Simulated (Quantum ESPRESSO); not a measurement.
Something may be wrong with this Quantum ESPRESSO 7.5 calculation of SbAs.

pw.in

```
&CONTROL
  calculation = 'scf'
  prefix = 'pwscf'
  outdir = './tmp'
  pseudo_dir = './pseudo'
  tprnfor = .true.
  tstress = .true.
  disk_io = 'nowf'
/
&SYSTEM
  ibrav = 0
  nat = 2
  ntyp = 2
  ecutwfc = 84
  nbnd = 22
  occupations = 'smearing'
  smearing = 'fd'
  degauss = 0.00367493
/
&ELECTRONS
  conv_thr = 4d-10
  electron_maxstep = 100
  mixing_beta = 2
  mixing_ndim = 1
/
ATOMIC_SPECIES
Sb   121.7600 Sb.upf
As    74.9216 As.upf
CELL_PARAMETERS angstrom
   2.0327141219    1.1735880455    3.7165943000
  -2.0327141219    1.1735880455    3.7165943000
   0.0000000000   -2.3471760909    3.7165943000
ATOMIC_POSITIONS crystal
Sb     0.7709015900    0.7709015900    0.7709015900
As     0.2291004100    0.2291004100    0.2291004100
K_POINTS automatic
8 8 8 0 0 0
```

Potentials or basis: PseudoDojo 0.4 FR PBE standard.

Launch:

```bash
$ OMP_NUM_THREADS=1 pw.x -in pw.in > pw.out
```

pw.out:

```text
This program is part of the open-source Quantum ESPRESSO suite
     for quantum simulation of materials; please cite
         "P. Giannozzi et al., J. Phys.:Condens. Matter 21 395502 (2009);
         "P. Giannozzi et al., J. Phys.:Condens. Matter 29 465901 (2017);
         "P. Giannozzi et al., J. Chem. Phys. 152 154105 (2020);
     in publications or presentations arising from this work. More details at

     Message from routine setup:
     using ibrav=0 with symmetry is DISCOURAGED, use correct ibrav instead

     G-vector sticks info
     --------------------
     sticks:   dense  smooth     PW     G-vecs:    dense   smooth      PW
     Sum        1517    1517    455                37307    37307    6119

     Using Slab Decomposition

     bravais-lattice index     =            0
     lattice parameter (alat)  =       8.3067  a.u.
     unit-cell volume          =     358.9922 (a.u.)^3
     number of atoms/cell      =            2
     number of atomic types    =            2
     number of electrons       =        30.00
     number of Kohn-Sham states=           22
     kinetic-energy cutoff     =      84.0000  Ry
     charge density cutoff     =     336.0000  Ry
[... 128 lines left out ...]
     Starting wfcs are   18 randomized atomic wfcs +    4 random wfcs

     Self-consistent Calculation

     iteration #  1     ecut=    84.00 Ry     beta= 2.00
     Davidson diagonalization with overlap
     ethr =  1.00E-02,  avg # of iterations =  5.7

     Threshold (ethr) on eigenvalues was too large:
     Diagonalizing with lowered threshold

     Davidson diagonalization with overlap
     ethr =  8.37E-05,  avg # of iterations =  5.2

     total energy              =    -393.92959088 Ry
     estimated scf accuracy    <       0.02485659 Ry
[... 72 lines left out ...]
     iteration # 12     ecut=    84.00 Ry     beta= 2.00
     Davidson diagonalization with overlap
     c_bands:  1 eigenvalues not converged
     ethr =  4.06E-05,  avg # of iterations = 11.0

     negative rho (up, down):  9.906E-04 0.000E+00

     total energy              =    -391.30771702 Ry
     estimated scf accuracy    <      18.39829931 Ry

     iteration # 13     ecut=    84.00 Ry     beta= 2.00
     Davidson diagonalization with overlap
     c_bands:  1 eigenvalues not converged
     ethr =  4.06E-05,  avg # of iterations = 11.2

     negative rho (up, down):  5.049E-01 0.000E+00

     total energy              =    -395.31643685 Ry
     estimated scf accuracy    <      16.89918923 Ry

     iteration # 14     ecut=    84.00 Ry     beta= 2.00
     Davidson diagonalization with overlap
     c_bands:  2 eigenvalues not converged
     c_bands:  1 eigenvalues not converged
     c_bands:  2 eigenvalues not converged
     c_bands:  4 eigenvalues not converged
     c_bands:  3 eigenvalues not converged
     c_bands:  2 eigenvalues not converged
     c_bands:  4 eigenvalues not converged
```

Task: Diagnose the run.

Result: The calculation hadn't finished when its time ran out. The input holds a flaw that was put in on purpose: mixing far too strong (mixing_beta = 2; mixing_ndim = 1).

Cost: the PBE single point behind this (2 atoms in its input) was stopped at its time limit after 3.3 min of wall time on one thread of AMD EPYC 7B13 (Zen 3). The host was shared with other jobs.
